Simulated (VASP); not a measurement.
Input of a VASP 6.6.1 run:

Contents of INCAR:

```
PREC = Accurate ; ENCUT = 520
EDIFF = 1E-7 ; ISMEAR = 0
SIGMA = 0.15 ; LREAL = F
LASPH = T ; NELM = 60
ALGO = Fast ; ISIF = 2
LWAVE = F ; LCHARG = F
GGA = PE ; IVDW = 12
NBANDS = 11
```

KPOINTS

```
regular mesh
0
Gamma
  16 16 16
```

The input POSCAR:

```
HCl
1.0
    0.0000000000      2.4389580172      3.4486866364
    2.4389580172      0.0000000000      3.4486866364
    2.4389580172      2.4389580172      0.0000000000
H Cl
1 1
Direct
    0.0000000000      0.0000000000      0.0000000000
    0.5000000000      0.5000000000      0.5000000000
```

Potentials or basis: VASP PAW PBE potentials, release 64 (H, Cl).

Command:

```bash
$ cat potpaw_PBE.64/H/POTCAR potpaw_PBE.64/Cl/POTCAR > POTCAR
$ mpirun -np 1 vasp_std > vasp.out
```

(1) What does it give for the pressure?

(2) Estimate the band gap on the k mesh.

(3) What does it give for the dispersion energy per atom?

Results:

(1) -9.4 GPa.

(2) none (metal or under the smearing width).

(3) -0.099 eV.

Caveat: pairwise dispersion overbinds metals, which lowers pressure and volume.

Timing: the PBE+D3(BJ) single point behind this (2 atoms in its input) took 2.2 min on one MPI rank of Intel Xeon Platinum 8559C (Emerald Rapids). The host was shared with other jobs.
